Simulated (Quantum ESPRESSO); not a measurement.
# MoP (P-6m2) in Quantum ESPRESSO: a series of runs, part 2 of 2

Quantum ESPRESSO 7.5. The steps go on from the part before.

**3. Single point, PBE, non-collinear spin, zero start, spin-orbit coupling**

The input, scf.in:

```
&CONTROL
  calculation = 'scf'
  prefix = 'pwscf'
  outdir = './tmp'
  pseudo_dir = './pseudo'
/
&SYSTEM
  ibrav = 0
  nat = 2
  ntyp = 2
  ecutwfc = 80
  nbnd = 32
  occupations = 'smearing'
  smearing = 'fd'
  degauss = 0.00367493
  noncolin = .true.
  lspinorb = .true.
  force_symmorphic = .true.
/
&ELECTRONS
  conv_thr = 4d-10
  electron_maxstep = 120
  mixing_beta = 0.5
/
ATOMIC_SPECIES
Mo    95.9500 Mo.upf
P     30.9738 P.upf
CELL_PARAMETERS angstrom
   3.2230000000    0.0000000000    0.0000000000
  -1.6115000000    2.7911998764    0.0000000000
   0.0000000000    0.0000000000    3.1910000000
ATOMIC_POSITIONS crystal
Mo     0.0000000000    0.0000000000    0.0000000000
P      0.3333333333    0.6666666667    0.5000000000
K_POINTS automatic
12 12 8 0 0 0
```

The input, nscf.in:

```
&CONTROL
  calculation = 'nscf'
  prefix = 'pwscf'
  outdir = './tmp'
  pseudo_dir = './pseudo'
/
&SYSTEM
  ibrav = 0
  nat = 2
  ntyp = 2
  ecutwfc = 80
  nbnd = 319
  occupations = 'smearing'
  smearing = 'fd'
  degauss = 0.00367493
  noncolin = .true.
  lspinorb = .true.
  force_symmorphic = .true.
/
&ELECTRONS
  conv_thr = 1d-08
  diago_full_acc = .true.
  diago_thr_init = 1d-06
/
ATOMIC_SPECIES
Mo    95.9500 Mo.upf
P     30.9738 P.upf
CELL_PARAMETERS angstrom
   3.2230000000    0.0000000000    0.0000000000
  -1.6115000000    2.7911998764    0.0000000000
   0.0000000000    0.0000000000    3.1910000000
ATOMIC_POSITIONS crystal
Mo     0.0000000000    0.0000000000    0.0000000000
P      0.3333333333    0.6666666667    0.5000000000
K_POINTS automatic
3 3 4 0 0 0
```

Potentials or basis: PseudoDojo 0.4 FR PBE standard.

Started as:

```sh
> OMP_NUM_THREADS=1 pw.x -in scf.in > scf.out
> OMP_NUM_THREADS=1 pw.x -in nscf.in > nscf.out
```

scf.out:

```text
This program is part of the open-source Quantum ESPRESSO suite
     for quantum simulation of materials; please cite
         "P. Giannozzi et al., J. Phys.:Condens. Matter 21 395502 (2009);
         "P. Giannozzi et al., J. Phys.:Condens. Matter 29 465901 (2017);
         "P. Giannozzi et al., J. Chem. Phys. 152 154105 (2020);
     in publications or presentations arising from this work. More details at

     Message from routine setup:
     using ibrav=0 with symmetry is DISCOURAGED, use correct ibrav instead

     G-vector sticks info
     --------------------
     sticks:   dense  smooth     PW     G-vecs:    dense   smooth      PW
     Sum         823     823    253                18737    18737    3079

     Using Slab Decomposition

     bravais-lattice index     =            0
[... 238 lines left out ...]
    16.6911  16.6911  17.6325  17.6325  17.7306  17.7306  21.5221  21.5221
    21.5507  21.5507  22.9673  22.9673  26.3294  26.3541  26.3865  26.3875
[... 227 lines left out ...]
   -43.7224 -43.7224 -19.6667 -19.6654 -17.3085 -17.3057 -17.0892 -17.0884
     6.2913   6.3100  10.8461  10.8837  12.3896  12.4977  13.2158  13.2200
    16.1111  16.1666  18.6911  18.7686  18.8188  18.8210  20.9136  21.0478
    22.6380  22.6702  23.0571  23.0585  24.4294  24.4409  27.2613  27.2710

          k = 0.0000-0.5774-0.5050 (  2332 PWs)   bands (ev):

   -43.7195 -43.7195 -19.6754 -19.6754 -17.3260 -17.3260 -17.0871 -17.0871
     6.2985   6.2985  11.2614  11.2614  12.1132  12.1132  12.9708  12.9708
    16.3565  16.3565  18.8370  18.8370  19.2452  19.2452  20.9613  20.9613
    22.4700  22.4700  23.5949  23.5949  24.0772  24.0772  25.7123  25.7123
[... 416 lines left out ...]
   -43.7156 -43.7156 -19.6900 -19.6754 -17.3043 -17.2921 -17.1660 -17.1331
     6.5623   6.5712  10.5163  10.5209  11.6542  11.7424  14.1409  14.1630
    16.0655  16.1159  18.9423  18.9486  20.6560  20.7469  21.5514  21.6857
    21.6868  21.6881  22.3024  22.4392  22.8737  22.9541  28.2230  28.2407

     the Fermi energy is    17.4279 ev

!    total energy              =    -154.49638250 Ry
     estimated scf accuracy    <          2.7E-10 Ry
     smearing contrib. (-TS)   =      -0.00050974 Ry
     internal energy E=F+TS    =    -154.49587276 Ry

     The total energy is F=E-TS. E is the sum of the following terms:
     one-electron contribution =     -27.98939227 Ry
     hartree contribution      =      24.86298034 Ry
     xc contribution           =     -24.95180925 Ry
     ewald contribution        =    -126.41765158 Ry

     convergence has been achieved in   8 iterations

=------------------------------------------------------------------------------=
   JOB DONE.
=------------------------------------------------------------------------------=
```

nscf.out:

```text
This program is part of the open-source Quantum ESPRESSO suite
     for quantum simulation of materials; please cite
         "P. Giannozzi et al., J. Phys.:Condens. Matter 21 395502 (2009);
         "P. Giannozzi et al., J. Phys.:Condens. Matter 29 465901 (2017);
         "P. Giannozzi et al., J. Chem. Phys. 152 154105 (2020);
[... 494 lines left out ...]
   173.7009 173.7016 175.5977 175.5998 175.6588 175.7061 176.1072

     the Fermi energy is    17.4314 ev
     (compare with:    17.4279 eV, computed in scf)

=------------------------------------------------------------------------------=
   JOB DONE.
=------------------------------------------------------------------------------=
```

Run time: 6.7 min. Hardware: 1 thread of Arm Neoverse V1, shared host; peak memory 0.29 GiB.

What came out:

```yaml
Band_gap_on_the_k_mesh_mean-field_level: none (metal or under the smearing width)
```

Levels at points of the mesh, in eV from the Fermi level:
| k point | band 15 | band 16 | band 17 | band 18 | band 19 | band 20 | band 21 | band 22 | band 23 | band 24 |
| --- | --- | --- | --- | --- | --- | --- | --- | --- | --- | --- |
| (0.00, 0.00, 0.00) | -3.30 | -3.30 | -0.74 | -0.74 | 0.20 | 0.20 | 0.30 | 0.30 | 4.09 | 4.09 |
| (0.00, 0.00, -0.50) | -2.72 | -2.72 | -1.77 | -1.77 | -1.63 | -1.63 | 1.31 | 1.31 | 2.89 | 2.89 |

Caveat: the k mesh is coarse (spacing up to 0.75 Å⁻¹), so the values aren't converged.

**4. Single point, PBE**

Changes to scf.in since step 3:

```diff
@@ -11,3 +11,3 @@
   ecutwfc = 80
-  nbnd = 32
+  nbnd = 16
   occupations = 'smearing'
@@ -15,4 +15,2 @@
   degauss = 0.00367493
-  noncolin = .true.
-  lspinorb = .true.
   force_symmorphic = .true.
@@ -35,2 +33,2 @@
 K_POINTS automatic
-12 12 8 0 0 0
+12 12 12 0 0 0
```

Changes to nscf.in since step 3:

```diff
@@ -11,3 +11,3 @@
   ecutwfc = 80
-  nbnd = 319
+  nbnd = 40
   occupations = 'smearing'
@@ -15,4 +15,2 @@
   degauss = 0.00367493
-  noncolin = .true.
-  lspinorb = .true.
   force_symmorphic = .true.
@@ -35,2 +33,2 @@
 K_POINTS automatic
-3 3 4 0 0 0
+12 12 12 0 0 0
```

Potentials or basis: PseudoDojo 0.4.1 SR PBE standard.

Started as:

```sh
> OMP_NUM_THREADS=1 pw.x -in scf.in > scf.out
> OMP_NUM_THREADS=1 pw.x -in nscf.in > nscf.out
```

Wall time 2.3 min (1 thread of Arm Neoverse V1, shared host); peak memory 0.11 GiB.

It converged, with:

```yaml
Band_gap_on_the_k_mesh_mean-field_level: none (metal or under the smearing width)
```

Levels at points of the mesh, in eV from the Fermi level:
```tsv
k point	band 8	band 9	band 10	band 11	band 12	band 13
(0.00, 0.00, 0.00)	-3.30	-0.71	0.27	0.27	4.13	4.13
(0.00, 0.00, -0.50)	-2.72	-1.68	-1.68	1.33	2.94	2.94
(0.00, -0.50, 0.00)	-3.73	-1.27	-0.42	1.71	2.36	4.65
(0.00, -0.50, -0.50)	-4.43	-1.05	1.43	1.84	3.55	5.06
```

**5. Overview**

```tsv
potentials or basis	spin	k mesh	k mesh of the self-consistent run	mesh quality	gap on the mesh (eV)
PseudoDojo 0.4.1 SR PBE standard	off	3 × 3 × 4	12 × 12 × 8	coarse	none
PseudoDojo 0.4 FR PBE standard	non-collinear, zero start, SOC	3 × 3 × 4	12 × 12 × 8	coarse	none
PseudoDojo 0.4.1 SR PBE standard	off	12 × 12 × 12	12 × 12 × 12	not flagged	none
```

Alike in all rows: task single point; level PBE; cell as given; cutoff (eV) 1088; smearing fermi-dirac 0.05 eV.

Caveats: some runs use coarse meshes.

Absolute energies hang on the potentials; compare differences alone.
